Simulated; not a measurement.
# CrAgS2 under changes of volume

One of the cells (18.080 Å³/atom); the others are scaled copies at fixed shape and fractional positions:

```
Ag Cr S
1.0
     1.74870    1.00961    6.82700
    -1.74870    1.00961    6.82700
     0.00000   -2.01922    6.82700
Ag Cr S
1 1 2
Direct
  0.84400 0.84400 0.84400
  0.00000 0.00000 0.00000
  0.26590 0.26590 0.26590
  0.72870 0.72870 0.72870
```

| Quantity | Value |
| --- | --- |
| Program | unnamed code |
| Functional | LDA |
| Potentials or basis | all-electron LAPW, scalar-relativistic |
| Cutoff | 266 eV (chosen from the basis error) |
| Basis error allowed | 0.002 eV/atom |
| k mesh | 9 × 9 × 9 |
| Occupations | fermi-dirac, width 0.05 eV |
| Spin | collinear spin, ferromagnetic start |
| Starting moments | [0.0, 3.0, 0.0, 0.0] μB |

| volume (Å³/atom) | energy over the lowest point (meV/atom) | pressure (GPa) | gap on the mesh (eV) | largest force (eV/Å) |
| --- | --- | --- | --- | --- |
| 16.995 | 0.00 | -1.5 | 0.19 | 0.560 |
| 17.357 | 5.69 | -3.6 | 0.28 | 0.537 |
| 17.718 | 15.84 | -5.4 | 0.36 | 0.588 |
| 18.080 | 29.95 | -7.1 | 0.44 | 0.636 |
| 18.441 | 47.56 | -8.5 | 0.51 | 0.680 |
| 18.803 | 68.27 | -9.8 | 0.58 | 0.722 |
| 19.164 | ? | ? | ? | ? |

Question: What does the run at 19.164 Å³/atom give?

Answer: Energy over the lowest point 91.69 meV/atom; pressure -10.9 GPa; gap on the mesh 0.58 eV; largest force 0.761 eV/Å.

Worked out: A Birch-Murnaghan fit of order 3 (a polynomial in V^(-2/3)) to the other rows has its minimum at 16.77 Å³/atom, just outside them, with B0 = V·E''(V) = 112 GPa and B' = 4.7 at fixed shape and positions, which overstates the stiffness. It gives 91.66 meV/atom at 19.164 Å³/atom, against the run's 91.69, and -dE/dV = -10.9 GPa, against -10.9. A straight line through the other rows of the gap, of slope 3.85 eV per unit of ln V, extrapolates to 0.66 eV, against the run's 0.58.

Energies are extrapolated to zero smearing.

Caveats: an odd mesh through Γ misses points on the zone boundary, where band edges often lie; a cell with one magnetic atom can't hold antiferromagnetic order, which such compounds often take. Spin-orbit coupling on Ag is left out.

The runs don't all hold the same shells in valence.

Run times: 7 timed runs behind this (LDA single point; inputs of 4 atoms) took 49 to 62 s of wall time each (median 58 s), on 4 threads of AMD EPYC 7R13 (Zen 3). Launch command: `dft run input.yaml --threads 4 --pin off --max-ram 12288MiB --backend cpu --events-out ev --progress --plain --runs-dir out`. The hosts were shared with other jobs. The program was a development build.
